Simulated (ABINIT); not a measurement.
The system is GaSe.

```
Se Ga
1.0
     3.74200    0.00000    0.00000
    -1.87100    3.24067    0.00000
     0.00000    0.00000   15.91900
Se Ga
4 4
Direct
  0.66667 0.33333 0.40000
  0.33333 0.66667 0.90000
  0.66667 0.33333 0.10000
  0.33333 0.66667 0.60000
  0.66667 0.33333 0.82300
  0.33333 0.66667 0.32300
  0.66667 0.33333 0.67700
  0.33333 0.66667 0.17700
```

Base run:

| Property | Result |
| --- | --- |
| Program | ABINIT 10.8.3 (patched build) |
| Functional | PBE |
| Potentials or basis | JTH PAW PBE v2.0 |
| Cutoff | 463 eV |
| k mesh | 6 × 6 × 2 |
| Occupations | fermi-dirac, width 0.05 eV |
| Spin | no spin polarisation |

Its results: band gap on the k mesh 1.21 eV, direct; pressure 3.0 GPa; largest force 1.239 eV/Å.

Q: The run is repeated on the same cell with these changes: functional from PBE to PBEsol. What comes out?

A: Band gap on the k mesh 1.11 eV, direct; pressure 0.1 GPa; largest force 1.226 eV/Å.

PBEsol binds more tightly than PBE, so the same cell stands under less pressure.

Caveats: this functional lacks dispersion, which binds the layers, so the pressure and a relaxed spacing across them are unreliable; forces of over 1 eV/Å show positions far from the minimum, so gaps and moduli don't describe the material at rest (some runs); the PAW data sets were made with another functional, which shifts forces and pressure a little (some runs).

A k mesh can miss the band edges.

Wall time of the runs with 8 atoms in the input: PBE single point, 2.5 min; PBEsol single point, 3 min. They ran on one thread of Arm Neoverse V1. Launch command: `abinit run.abi > log 2>&1`. The times give a sense of scale, and aren't a controlled comparison. The hosts were shared with other jobs, which can slow a run.
